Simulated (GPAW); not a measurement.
AgI:

```xyz
2
Lattice="0.0000 3.2365 3.2365 3.2365 0.0000 3.2365 3.2365 3.2365 0.0000" Properties=species:S:1:pos:R:3 pbc="T T T"
I     4.8548    4.8548    4.8548
Ag    0.0000    0.0000    0.0000
```

Measurements of this composition are mostly on another form, of space group No. 229.

Base run:

| Property | Result |
| --- | --- |
| Program | GPAW 26.7.0 |
| Functional | PBEsol |
| Potentials or basis | PAW data sets generated in the run's folder for this functional |
| Cutoff | 600 eV |
| Basis | pw |
| k mesh | 7 × 7 × 7 |
| Occupations | fermi-dirac, width 0.05 eV |
| Spin | no spin polarisation |
| Hubbard terms | Ag d U = 1 eV |

Its results: band gap on the k mesh 1.34 eV, direct; pressure 0.2 GPa.

Question: The run is repeated on the same cell with these changes: hubbard terms from Ag d U = 1 eV to none. What comes out?

Answer: Band gap on the k mesh 1.20 eV, direct; pressure 0.0 GPa.

The U term pushes filled and empty states of the shell apart.

Caveats: spin-orbit coupling is left out, which moves the levels of the heavy elements.

Wall times with 2 atoms in the input: PBEsol+U band structure, 77 s; PBEsol band structure, 81 s. They ran on one thread of Intel Xeon Platinum 8375C (Ice Lake). Each time covers all that its run computed. The hosts were shared, so the times are rough.
